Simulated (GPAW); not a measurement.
Write an ASE script for GPAW 26.7.0 that does the following.

| Property | Result |
| --- | --- |
| Task | single point |
| Functional | PBEsol |
| Potentials or basis | PAW data sets generated in the run's folder for this functional |
| Cutoff | 450 eV |
| Basis | pw |
| k mesh | 6 × 6 × 4 |
| Occupations | fermi-dirac, width 0.05 eV |
| Spin | collinear spin, ferromagnetic start |
| Starting moments | [0.0, 0.0, 4.0, 4.0] μB |
| Maxiter | 120 |
| Convergence | default |

The system is FeSb.

```
Sb Fe
1.0
     4.06000    0.00000    0.00000
    -2.03000    3.51606    0.00000
     0.00000    0.00000    5.13000
Sb Fe
2 2
Direct
  0.66667 0.33333 0.75000
  0.33333 0.66667 0.25000
  0.00000 0.00000 0.50000
  0.00000 0.00000 0.00000
```

The input as run:

run.py

```python
from ase import Atoms
from ase.dft.bandgap import bandgap
from ase.io import write
from ase.units import GPa
from gpaw import GPAW, PW, setup_paths

setup_paths.insert(0, '.')

atoms = Atoms(['Sb', 'Sb', 'Fe', 'Fe'],
              cell=[[4.06, 0.0, 0.0],
                    [-2.03, 3.5160631394, 0.0],
                    [0.0, 0.0, 5.13]],
              scaled_positions=[[0.6666666667, 0.3333333333, 0.75],
                                [0.3333333333, 0.6666666667, 0.25],
                                [0.0, 0.0, 0.5],
                                [0.0, 0.0, 0.0]],
              pbc=True)
atoms.set_initial_magnetic_moments([0.0, 0.0, 4.0, 4.0])

calc = GPAW(mode=PW(450),
            xc='PBEsol',
            kpts={'size': (6, 6, 4), 'gamma': True},
            occupations={'name': 'fermi-dirac', 'width': 0.05},
            nbands=40,
            maxiter=120,
            txt='gpaw.txt')
atoms.calc = calc
energy = atoms.get_potential_energy()
forces = atoms.get_forces()
stress = atoms.get_stress()
calc.write('gs.gpw')
write('result.traj', atoms)
print(f'Energy: {energy:.6f} eV')
print('Forces (eV/A):')
print(forces.round(4))
print('Stress (GPa):', (stress / GPa).round(3))
print('Moments:', calc.get_magnetic_moments().round(3))
print('Fermi level:', round(calc.get_fermi_level(), 4), 'eV')
print(f'Gap: {bandgap(calc)[0]:.4f} eV, direct: {bandgap(calc, direct=True)[0]:.4f} eV')
```

Potentials or basis: PAW data sets generated in the run's folder for this functional, pw.

Launch:

```sh
$ gpaw-setup -f PBEsol Fe Sb
$ OMP_NUM_THREADS=1 python run.py
```

Results of the run:

- Pressure: -11.5 GPa
- Band gap on the k mesh: none (metal or under the smearing width)
- Net moment: 3.07 μB per cell
- Site moments: Sb -0.07; Fe +1.61 μB

Caveat: the cutoff is short for stress and forces, so pressures can be off by a GPa or more; only a ferromagnetic start was run, and an antiferromagnetic order may lie lower in energy.

Run time: 94 s on 1 thread of Arm Neoverse V2 (shared host), peak memory 0.21 GiB.
